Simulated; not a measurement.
## TiFe: relaxation of cell and atoms

The calculation used DFT, PBE, all-electron LAPW, scalar-relativistic.

Command: `dft run input.yaml --threads 1 --pin off --max-ram 3072MiB --backend cpu --events-out ev --progress --plain --runs-dir out` The run took about 88 s on 1 thread of a shared machine.

```yaml
crystal:
  lattice:
    - [2.9459373386, 0.0, 0.0]
    - [0.0, 2.9459373386, 0.0]
    - [0.0, 0.0, 2.9459373386]
  atoms:
    - { symbol: Ti, position: [0.5, 0.5, 0.5] }
    - { symbol: Fe, position: [0.0, 0.0, 0.0], spin: 3.0 }
magnetization:
  spin_polarized: true
kpoints:
  mp_grid: { grid: [11, 11, 11] }
scf:
  occupations: { method: fermi_dirac, width: 0.05 }
hamiltonian:
  xc: pbe
  pseudopotentials: { kind: all_electron, lapw: { basis_error: 0.001 } }
output:
  forces: true
  stress: true
relax:
  f_tol: 0.005
  max_steps: 80
  cell: {}
```

The run is spin-polarised from parallel moments and ends with 0.00 μB in the cell; other orders may lie lower.

The geometry is COD entry 1522778, unchecked; take it as a test cell. The listed cell was then made from it by scaling, straining or moving an atom.

Each frame lists the cell vectors (Å), then Cartesian positions (Å); symmetry keeps all forces zero. Free energies count from the first step, -57868.2893 eV.

The walk took 4 evaluations in all; steps that aren't listed are left out.

Step 1: E = 0.0 meV, P = 1.62 GPa

```
cell 2.9459 0.0000 0.0000 0.0000 2.9459 0.0000 0.0000 0.0000 2.9459
Ti    1.4730    1.4730    1.4730
Fe    0.0000    0.0000    0.0000
```

(1) How does the relaxation end?

## Answers

(1) It converges, with a = 2.954 Å, b = 2.954 Å, c = 2.954 Å, α = 90.00°, β = 90.00°, γ = 90.00° (conventional cell, space group Pm-3m). The last solve (on a basis chosen afresh for the final cell, so its energy is not quite comparable) gives E = -1.1 meV, P = 0.00 GPa:
```
cell 2.9541 0.0000 0.0000 0.0000 2.9541 0.0000 0.0000 0.0000 2.9541
Ti    1.4770    1.4770    1.4770
Fe    0.0000    0.0000    0.0000
```
